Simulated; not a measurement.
TiAu, DFT, PBE, all-electron LAPW, scalar-relativistic, run on 1 thread of AMD EPYC 7R13 Processor (Zen 3) on a shared host.

The cell is COD entry 1510312, as deposited and not checked against the literature; nothing was relaxed. The listed cell was then made from it by scaling, straining or moving an atom.

Command: `dft run input.yaml --threads 1 --pin off --max-ram 2048MiB --backend cpu --events-out ev --progress --plain --runs-dir out`

```yaml
crystal:
  lattice:
    - [3.1881382701, 0.0, 0.0]
    - [0.0, 3.1881382701, 0.0]
    - [0.0, 0.0, 3.1881382701]
  atoms:
    - { symbol: Ti, position: [0.5, 0.5, 0.5] }
    - { symbol: Au, position: [0.0, 0.0, 0.0] }
kpoints:
  mp_grid: { grid: [10, 10, 10] }
scf:
  occupations: { method: fermi_dirac, width: 0.08 }
hamiltonian:
  xc: pbe
  pseudopotentials: { kind: all_electron, lapw: { basis_error: 0.001 } }
output:
  forces: true
  stress: true
  eigenvalues: true
```

Question: How large is the problem that the program sets up?

Answer: 56 irreducible k-points, 305 plane waves at Γ, 33 bands.

Question: About how long does it take, and how much memory does it use?

Answer: 19 s of wall time for 11 SCF iterations, with a peak of 0.42 GiB. Times on shared machines scatter by tens of per cent.

Question: And the same cell and mesh by frozen-core PAW, asked for forces, stress, eigenvalues, efg, on the same hardware?

Answer: 4 s, peak memory 0.45 GiB.

Question: And the same cell and mesh by all-electron PAW (datasets made for this crystal), asked for forces, stress, eigenvalues, efg, on the same hardware?

Answer: 9.5 s, peak memory 0.53 GiB.
